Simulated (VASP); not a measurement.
# SiRu (Pm-3m) in VASP: further runs

One crystal, SiRu, is run at these levels: PBE, LDA; tasks: single point, relaxation of cell and atoms.

Everything below comes from runs of VASP 6.6.1. Logs are shortened: lines on timing, memory, paths and dates and some standing lists are left out, and cuts for length are marked.

### Step 1. The crystal as given

The structure is cubic, space group Pm-3m (No. 221). Conventional cell: a = 2.916 Å, b = 2.916 Å, c = 2.916 Å, α = 90.00°, β = 90.00°, γ = 90.00°. Ru (site symmetry m-3m) is surrounded by 8 Si at 2.53 Å. Si (site symmetry m-3m) has 8 Ru at 2.53 Å as nearest neighbours.

The cell comes from a database or a generator and needn't be the stable form of this composition.

### Step 2. Single point, PBE

The input, INCAR:

```
PREC     = Accurate       # precision mode
ENCUT    = 250            # plane-wave cutoff, eV
EDIFF    = 1E-7           # SCF threshold, eV
ISMEAR   = 1              # smearing method
SIGMA    = 0.15           # smearing width, eV
LREAL    = False          # projectors in reciprocal space
LASPH    = True           # aspherical terms in the spheres
NELM     = 100            # most SCF steps
ALGO     = Normal         # electronic algorithm
ISIF     = 2              # what is computed and relaxed
LWAVE    = False          # write WAVECAR
LCHARG   = False          # write CHGCAR
GGA      = PE             # functional
NBANDS   = 16             # bands
ADDGRID  = False
```

The input, KPOINTS:

```
regular mesh
0
Gamma
  16 16 16
```

The input, POSCAR:

```
SiRu
1.0
    2.9161240700      0.0000000000      0.0000000000
    0.0000000000      2.9161240700      0.0000000000
    0.0000000000      0.0000000000      2.9161240700
Ru Si
1 1
Direct
    0.0000000000      0.0000000000      0.0000000000
    0.5000000000      0.5000000000      0.5000000000
```

Potentials or basis: VASP PAW PBE potentials, release 64 (Ru_pv, Si).

Launch:

```sh
$ cat potpaw_PBE.64/Ru_pv/POTCAR potpaw_PBE.64/Si/POTCAR > POTCAR
$ mpirun -np 1 vasp_std > vasp.out
```

OUTCAR:

```text
PREC = Accurate
   ENCUT = 250
   EDIFF = 1E-7
   ISMEAR = 1
   LREAL = False
   LASPH = True
   NELM = 100
   ISIF = 2
   GGA = PE

 Found    165 irreducible k-points:

 Following reciprocal coordinates:
            Coordinates               Weight
  0.000000  0.000000  0.000000      1.000000
  0.062500  0.000000  0.000000      6.000000
  0.125000  0.000000  0.000000      6.000000
  0.187500  0.000000  0.000000      6.000000
  0.250000  0.000000  0.000000      6.000000
  0.312500  0.000000  0.000000      6.000000
   k-points           NKPTS =    165   k-points in BZ     NKDIM =    165   number of bands    NBANDS=     16
   number of dos      NEDOS =    301   number of ions     NIONS =      2
   total plane-waves  NPLWV =   4096
   dimension x,y,z NGX =    16 NGY =   16 NGZ =   16
   dimension x,y,z NGXF=    32 NGYF=   32 NGZF=   32
   ions per type =               1   1
   NGX,Y,Z   is equivalent  to a cutoff of   9.12,  9.12,  9.12 a.u.
   NGXF,Y,Z  is equivalent  to a cutoff of  18.24, 18.24, 18.24 a.u.
 SYSTEM =  unknown system
   PREC   = accura    normal or accurate (medium, high low for compatibility)
   ISTART =      0    job   : 0-new  1-cont  2-samecut
   ICHARG =      2    charge: 1-file 2-atom 10-const
   ISPIN  =      1    spin polarized calculation?
   LNONCOLLINEAR =      F non collinear calculations
   LSORBIT =      F    spin-orbit coupling
   LASPH  =      T    aspherical Exc in radial PAW
   ENCUT  =  250.0 eV  18.37 Ry    4.29 a.u.   3.76  3.76  3.76*2*pi/ulx,y,z
   NELM   =    100;   NELMIN=  2; NELMDL= -5     # of ELM steps
   EDIFF  = 0.1E-06   stopping-criterion for ELM
   LREAL  =      F    real-space projection
   EDIFFG = 0.1E-05   stopping-criterion for IOM
   NSW    =      0    number of steps for IOM
   IBRION =     -1    ionic relax: 0-MD 1-quasi-New 2-CG
   NFREE  =      0    steps in history (QN), initial steepest desc. (CG)
   ISIF   =      2    stress and relaxation
   ISYM   =      2    0-nonsym 1-usesym 2-fastsym
   POTIM  = 0.5000    time-step for ionic-motion
   TEBEG  =    0.0;   TEEND  =   0.0 temperature during run
   PSTRESS=    0.0 pullay stress
   NELECT =      18.0000    total number of electrons
   NUPDOWN=      -1.0000    fix difference up-down
   EMIN   =  10.00;   EMAX   =-10.00  energy-range for DOS
   EFERMI =   0.00;   METHOD = LEGACY
   ISMEAR =     1;   SIGMA  =   0.15  broadening in eV -4-tet -1-fermi 0-gaus
   EFERMI_NEDOS =   21; number of points for ismear=-14 and -15
   IALGO  =     38    algorithm
   IMIX   =      4    mixing-type and parameters
     AMIX     =   0.40;   BMIX     =  1.00
     AMIX_MAG =   1.60;   BMIX_MAG =  1.00
  volume/ion in A,a.u.               =      12.40        83.67
  Fermi-wavevector in a.u.,A,eV,Ry     =   1.471272  2.780301 29.451737  2.164642
  Thomas-Fermi vector in A             =   2.586428
   LORBIT       =      0    0 simple, 1 ext, 2 COOP (PROOUT), +10 PAW based schemes
   GGA     = PE    functional components
   LHFCALC =     F    Hartree Fock is set to
   AEXX    =    0.0000 exact exchange contribution
   IVDW    =     0    specifies the selected vdW correction
   LEPSILON=     F    determine dielectric tensor
   LRPA    =     F    only Hartree local field effects (RPA)
 non-spin polarized calculation
 Methfessel and Paxton  Order N= 1 SIGMA  =   0.15
  energy-cutoff  :      250.00
  volume of cell :       24.80
 maximum number of plane-waves:       251
 NGX is ok and might be reduce to    16
   NGX =  7   NGY =  7   NGZ =  7

 number of electron      18.0000028 magnetization

 Free energy of the ion-electron system (eV)
  ---------------------------------------------------
  ext. energy  EPLUGINS =         0.00000000
  ---------------------------------------------------
  free energy    TOTEN  =       -15.85704374 eV

  energy without entropy =      -15.85667808  energy(sigma->0) =      -15.85692186

 E-fermi :  13.5698     XC(G=0): -13.2497

 val. band max:       13.5386565997   @ k =   0.3750   0.3750   0.3125
 cond. band min:      13.5729974469   @ k =   0.4375   0.4375   0.4375
 fundamental gap:      0.0343408472
 Fermi energy:        13.5698166074

 k-point     1 :       0.0000    0.0000    0.0000
  band No.  band energies     occupation
      1     -29.4047      2.00000
      2     -29.4047      2.00000
      3     -29.4047      2.00000
      4       0.2307      2.00000
      5       8.3202      2.00000
      6       8.3202      2.00000
      7      12.5574      2.00000
      8      12.5574      2.00000
      9      12.5574      2.00000
     10      16.0908     -0.00000
     11      16.0908     -0.00000
     12      16.0908     -0.00000
     13      22.9161      0.00000
     14      22.9161      0.00000
     15      24.5224      0.00000
     16      25.0115      0.00000

 k-point     2 :       0.0625    0.0000    0.0000
  band No.  band energies     occupation
      1     -29.4099      2.00000
      2     -29.4004      2.00000
      3     -29.4004      2.00000
      4       0.3076      2.00000
      5       8.3285      2.00000
      6       8.3523      2.00000
      7      12.3908      2.00000
      8      12.3908      2.00000
      9      12.5704      2.00000
     10      15.8028     -0.00000
     11      16.3160     -0.00000
     12      16.3160     -0.00000
     13      22.7340      0.00000
     14      23.1598      0.00000
     15      24.6027      0.00000
     16      25.2714      0.00000

 k-point     3 :       0.1250    0.0000    0.0000
  band No.  band energies     occupation
      1     -29.4422      2.00000
      2     -29.3960      2.00000
      3     -29.3960      2.00000
      4       0.5356      2.00000
      5       8.3218      2.00000
      6       8.4447      2.00000
      7      11.9856      2.00000
      8      11.9856      2.00000
      9      12.6080      2.00000
     10      15.1506     -0.00000
     11      16.8883      0.00000
     12      16.8883      0.00000
     13      22.2068      0.00000
     14      23.5620      0.00000
     15      24.6354      0.00000
     16      26.1432      0.00000

 k-point     4 :       0.1875    0.0000    0.0000
  band No.  band energies     occupation
      1     -29.4862      2.00000
      2     -29.3926      2.00000
      3     -29.3926      2.00000
      4       0.9076      2.00000
      5       8.2106      2.00000
      6       8.5888      2.00000
      7      11.5044      2.00000
      8      11.5044      2.00000
      9      12.6600      2.00000
     10      14.5022     -0.00000
     11      17.6535      0.00000
     12      17.6535      0.00000
     13      21.4887      0.00000
     14      23.8316      0.00000
     15      24.6532      0.00000
     16      27.5926      0.00000

 k-point     5 :       0.2500    0.0000    0.0000
  band No.  band energies     occupation
      1     -29.5424      2.00000
      2     -29.3891      2.00000
      3     -29.3891      2.00000
      4       1.4119      2.00000
      5       7.8794      2.00000
      6       8.7688      2.00000
      7      11.0432      2.00000
      8      11.0432      2.00000
      9      12.7227      2.00000
     10      14.1187     -0.00000
     11      18.5254      0.00000
     12      18.5254      0.00000
     13      20.7183      0.00000
     14      23.9911      0.00000
     15      24.6402      0.00000
     16      27.6868      0.00000

 k-point     6 :       0.3125    0.0000    0.0000
  band No.  band energies     occupation
      1     -29.5950      2.00000
      2     -29.3839      2.00000
      3     -29.3839      2.00000
      4       2.0334      2.00000
      5       7.2840      2.00000
      6       8.9624      2.00000
      7      10.6519      2.00000
      8      10.6519      2.00000
      9      12.7867      2.00000
     10      14.0823     -0.00002
     11      19.4672      0.00000
     12      19.4672      0.00000
     13      20.0078      0.00000
     14      24.0849      0.00000
     15      24.6548      0.00000
     16      26.3541      0.00000

 [... further k-points ...]
[... 5 lines left out ...]
  --------------------------------------------------------------------------------------
  -------------------------------------------------------------------------------------
  Total        0.3598423      0.3598423      0.3598423      0.0000000      0.0000000      0.0000000
  in kB       23.2490264     23.2490264     23.2490264      0.0000000      0.0000000      0.0000000
  external PRESSURE =      23.2490264 kB  Pullay stress =       0.0000000 kB

 VOLUME and BASIS-vectors are now :
 -----------------------------------------------------------------------------
  energy-cutoff  :      250.00
  volume of cell :       24.80
      direct lattice vectors                 reciprocal lattice vectors
     2.916124070  0.000000000  0.000000000     0.342920938  0.000000000  0.000000000
     0.000000000  2.916124070  0.000000000     0.000000000  0.342920938  0.000000000
     0.000000000  0.000000000  2.916124070     0.000000000  0.000000000  0.342920938

 POSITION                                       TOTAL-FORCE (eV/Angst)
 -----------------------------------------------------------------------------------
      0.00000      0.00000      0.00000         0.000000      0.000000      0.000000
      1.45806      1.45806      1.45806         0.000000      0.000000      0.000000
 -----------------------------------------------------------------------------------
    total drift:                               -0.000000      0.000000      0.000000

  FREE ENERGIE OF THE ION-ELECTRON SYSTEM (eV)
  ---------------------------------------------------
  free  energy   TOTEN  =       -15.8570437449 eV

  energy  without entropy=      -15.8566780754  energy(sigma->0) =      -15.85692186
```

Run time: 7.5 s. Hardware: 1 thread of Intel Xeon 6975P-C (Granite Rapids), shared host; peak memory 0.13 GiB.

The run converged, but some of its settings lie outside the range that counts as converged, so its numbers aren't taken as properties of the crystal.

What came out:

| Property | Result |
| --- | --- |
| Free energy | -15.8570 eV |
| Band gap on the k mesh | none (metal or under the smearing width) |

Caveat: the cutoff is under 1.25 times the usual one of these potentials, so pressure, stress and relaxed cells hold a basis-set (Pulay) error.

### Step 3. Single point, PBE

INCAR: that of step 2 with these lines changed.

```diff
@@ -1,3 +1,3 @@
 PREC     = Accurate       # precision mode
-ENCUT    = 250            # plane-wave cutoff, eV
+ENCUT    = 350            # plane-wave cutoff, eV
 EDIFF    = 1E-7           # SCF threshold, eV
```

The input, KPOINTS:

```
regular mesh
0
Gamma
  14 14 14
```

POSCAR is that of step 2.

Potentials or basis: VASP PAW PBE potentials, release 64 (Ru_pv, Si).

Launch:

```sh
$ cat potpaw_PBE.64/Ru_pv/POTCAR potpaw_PBE.64/Si/POTCAR > POTCAR
$ mpirun -np 1 vasp_std > vasp.out
```

OUTCAR:

```text
PREC = Accurate
   ENCUT = 350
   EDIFF = 1E-7
   ISMEAR = 1
   LREAL = False
   LASPH = True
   NELM = 100
   ISIF = 2
   GGA = PE

 Found    120 irreducible k-points:

 Following reciprocal coordinates:
            Coordinates               Weight
  0.000000  0.000000  0.000000      1.000000
  0.071429  0.000000  0.000000      6.000000
  0.142857  0.000000  0.000000      6.000000
  0.214286  0.000000  0.000000      6.000000
  0.285714  0.000000  0.000000      6.000000
  0.357143  0.000000  0.000000      6.000000
   k-points           NKPTS =    120   k-points in BZ     NKDIM =    120   number of bands    NBANDS=     16
   number of dos      NEDOS =    301   number of ions     NIONS =      2
   total plane-waves  NPLWV =   5832
   dimension x,y,z NGX =    18 NGY =   18 NGZ =   18
   dimension x,y,z NGXF=    36 NGYF=   36 NGZF=   36
   ions per type =               1   1
   NGX,Y,Z   is equivalent  to a cutoff of  10.26, 10.26, 10.26 a.u.
   NGXF,Y,Z  is equivalent  to a cutoff of  20.52, 20.52, 20.52 a.u.
 SYSTEM =  unknown system
   PREC   = accura    normal or accurate (medium, high low for compatibility)
   ISTART =      0    job   : 0-new  1-cont  2-samecut
   ICHARG =      2    charge: 1-file 2-atom 10-const
   ISPIN  =      1    spin polarized calculation?
   LNONCOLLINEAR =      F non collinear calculations
   LSORBIT =      F    spin-orbit coupling
   LASPH  =      T    aspherical Exc in radial PAW
   ENCUT  =  350.0 eV  25.72 Ry    5.07 a.u.   4.45  4.45  4.45*2*pi/ulx,y,z
   NELM   =    100;   NELMIN=  2; NELMDL= -5     # of ELM steps
   EDIFF  = 0.1E-06   stopping-criterion for ELM
   LREAL  =      F    real-space projection
   EDIFFG = 0.1E-05   stopping-criterion for IOM
   NSW    =      0    number of steps for IOM
   IBRION =     -1    ionic relax: 0-MD 1-quasi-New 2-CG
   NFREE  =      0    steps in history (QN), initial steepest desc. (CG)
   ISIF   =      2    stress and relaxation
   ISYM   =      2    0-nonsym 1-usesym 2-fastsym
   POTIM  = 0.5000    time-step for ionic-motion
   TEBEG  =    0.0;   TEEND  =   0.0 temperature during run
   PSTRESS=    0.0 pullay stress
   NELECT =      18.0000    total number of electrons
   NUPDOWN=      -1.0000    fix difference up-down
   EMIN   =  10.00;   EMAX   =-10.00  energy-range for DOS
   EFERMI =   0.00;   METHOD = LEGACY
   ISMEAR =     1;   SIGMA  =   0.15  broadening in eV -4-tet -1-fermi 0-gaus
   EFERMI_NEDOS =   21; number of points for ismear=-14 and -15
   IALGO  =     38    algorithm
   IMIX   =      4    mixing-type and parameters
     AMIX     =   0.40;   BMIX     =  1.00
     AMIX_MAG =   1.60;   BMIX_MAG =  1.00
  volume/ion in A,a.u.               =      12.40        83.67
  Fermi-wavevector in a.u.,A,eV,Ry     =   1.471272  2.780301 29.451737  2.164642
  Thomas-Fermi vector in A             =   2.586428
   LORBIT       =      0    0 simple, 1 ext, 2 COOP (PROOUT), +10 PAW based schemes
   GGA     = PE    functional components
   LHFCALC =     F    Hartree Fock is set to
   AEXX    =    0.0000 exact exchange contribution
   IVDW    =     0    specifies the selected vdW correction
   LEPSILON=     F    determine dielectric tensor
   LRPA    =     F    only Hartree local field effects (RPA)
 non-spin polarized calculation
 Methfessel and Paxton  Order N= 1 SIGMA  =   0.15
  energy-cutoff  :      350.00
  volume of cell :       24.80
 maximum number of plane-waves:       386
 NGX is ok and might be reduce to    18
   NGX =  9   NGY =  9   NGZ =  9

 number of electron      17.9999999 magnetization

 Free energy of the ion-electron system (eV)
  ---------------------------------------------------
  ext. energy  EPLUGINS =         0.00000000
  ---------------------------------------------------
  free energy    TOTEN  =       -15.89381436 eV

  energy without entropy =      -15.89401685  energy(sigma->0) =      -15.89388186

 E-fermi :  13.5266     XC(G=0): -13.2484

 val. band max:       13.5212108254   @ k =   0.5000   0.4286   0.3571
 cond. band min:      13.6239146139   @ k =   0.5000   0.5000   0.4286
 fundamental gap:      0.1027037885
 Fermi energy:        13.5266130907

 k-point     1 :       0.0000    0.0000    0.0000
  band No.  band energies     occupation
      1     -29.4043      2.00000
      2     -29.4043      2.00000
      3     -29.4043      2.00000
      4       0.2300      2.00000
      5       8.3164      2.00000
      6       8.3164      2.00000
[... 8 lines left out ...]
     15      24.4839      0.00000
     16      25.0132      0.00000
[... 77 lines left out ...]
 k-point     6 :       0.3571    0.0000    0.0000
  band No.  band energies     occupation
      1     -29.6332      2.00000
      2     -29.3840      2.00000
      3     -29.3840      2.00000
      4       2.5344      2.00000
      5       6.7295      2.00000
      6       9.0879      2.00000
[... 8 lines left out ...]
     15      24.4934      0.00000
     16      25.3693      0.00000

 [... further k-points ...]
[... 5 lines left out ...]
  --------------------------------------------------------------------------------------
  -------------------------------------------------------------------------------------
  Total        0.6678020      0.6678020      0.6678020     -0.0000000     -0.0000000      0.0000000
  in kB       43.1459766     43.1459766     43.1459766     -0.0000000     -0.0000000      0.0000000
  external PRESSURE =      43.1459766 kB  Pullay stress =       0.0000000 kB

 VOLUME and BASIS-vectors are now :
 -----------------------------------------------------------------------------
  energy-cutoff  :      350.00
  volume of cell :       24.80
      direct lattice vectors                 reciprocal lattice vectors
     2.916124070  0.000000000  0.000000000     0.342920938  0.000000000  0.000000000
     0.000000000  2.916124070  0.000000000     0.000000000  0.342920938  0.000000000
     0.000000000  0.000000000  2.916124070     0.000000000  0.000000000  0.342920938

 POSITION                                       TOTAL-FORCE (eV/Angst)
 -----------------------------------------------------------------------------------
      0.00000      0.00000      0.00000         0.000000      0.000000      0.000000
      1.45806      1.45806      1.45806         0.000000      0.000000      0.000000
 -----------------------------------------------------------------------------------
    total drift:                               -0.000000     -0.000000      0.000000

  FREE ENERGIE OF THE ION-ELECTRON SYSTEM (eV)
  ---------------------------------------------------
  free  energy   TOTEN  =       -15.8938143571 eV

  energy  without entropy=      -15.8940168516  energy(sigma->0) =      -15.89388186
```

OSZICAR:

```text
N       E                     dE             d eps       ncg     rms          rms(c)
DAV:   1     0.920890566141E+02    0.92089E+02   -0.80496E+03  3968   0.817E+02
DAV:   2    -0.152131673389E+02   -0.10730E+03   -0.10383E+03  4528   0.258E+02
DAV:   3    -0.166028524820E+02   -0.13897E+01   -0.13876E+01  4632   0.313E+01
DAV:   4    -0.166089072327E+02   -0.60548E-02   -0.60530E-02  4992   0.222E+00
DAV:   5    -0.166089756283E+02   -0.68396E-04   -0.68393E-04  4672   0.186E-01    0.169E+01
DAV:   6    -0.160184697042E+02    0.59051E+00   -0.28654E+00  4216   0.177E+01    0.413E+00
DAV:   7    -0.159126392302E+02    0.10583E+00   -0.30762E-01  4048   0.588E+00    0.387E+00
DAV:   8    -0.158938982670E+02    0.18741E-01   -0.41513E-02  4280   0.157E+00    0.371E-01
DAV:   9    -0.158938246342E+02    0.73633E-04   -0.64363E-04  4856   0.171E-01    0.271E-01
DAV:  10    -0.158938279539E+02   -0.33197E-05   -0.18027E-04  4176   0.143E-01    0.434E-02
DAV:  11    -0.158938155048E+02    0.12449E-04   -0.21865E-05  4304   0.512E-02    0.859E-03
DAV:  12    -0.158938146742E+02    0.83052E-06   -0.34602E-07  4760   0.465E-03    0.375E-03
DAV:  13    -0.158938143778E+02    0.29647E-06   -0.17377E-08  2672   0.101E-03    0.704E-04
DAV:  14    -0.158938143571E+02    0.20694E-07   -0.13718E-09  2544   0.273E-04
   1 F= -.15893814E+02 E0= -.15893882E+02  d E =0.202494E-03
```

stdout:

```text
POSCAR found type information on POSCAR RuSi
 POSCAR found :  2 types and       2 ions
 scaLAPACK will be used
 LDA part: xc-table for (Slater+PW92), standard interpolation
 POSCAR, INCAR and KPOINTS ok, starting setup
 FFT: planning ... GRIDC
 FFT: planning ... GRID_SOFT
 FFT: planning ... GRID
 WAVECAR not read
 entering main loop
```

It took 9.9 s on 1 thread of Intel Xeon 6975P-C (Granite Rapids), shared host; peak memory 0.13 GiB.

These settings aren't checked as converged: the numbers below hold their error.

Results:

```yaml
Free_energy: -15.8938 eV
Pressure: 4.3 GPa
Band_gap_on_the_k_mesh: none (metal or under the smearing width)
```

(Continued in part 2 of 2.)
